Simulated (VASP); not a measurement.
WS2, 9 atoms in the cell. The cell holds a slab with vacuum, 9 atoms: a = 3.180 Å, b = 3.180 Å, c = 33.625 Å, α = 90.00°, β = 90.00°, γ = 120.00°. 

```yaml
Program: VASP 6.6.1
Task: relaxation of cell and atoms
Functional: PBE
Dispersion: D3(BJ)
Potentials_or_basis: VASP PAW PBE potentials, release 64 (S, W_sv)
Cutoff: 600 eV
k_mesh: 12 × 12 × 1
Occupations: gaussian, width 0.03 eV
Spin: no spin polarisation
Further_INCAR_settings: ALGO = Normal; EDIFF = 1e-06; IBRION = 2; EDIFFG = -0.01; NSW = 90; ISIF = 3
```

Potentials or basis: VASP PAW PBE potentials, release 64 (S, W_sv).

The run is started by

```bash
$ cat potpaw_PBE.64/S/POTCAR potpaw_PBE.64/W_sv/POTCAR > POTCAR
$ mpirun -np 4 vasp_std > vasp.out
```

Hardware: 4 MPI ranks on Intel(R) Xeon(R) 6975P-C (Granite Rapids) (shared host).

Task: Estimate the wall time of this run.

Result: It took 19 min on 4 MPI ranks on Intel(R) Xeon(R) 6975P-C (Granite Rapids) (shared host), peak memory 0.69 GiB a rank. Counts: scf iterations 221, k points 19, ion steps 28.
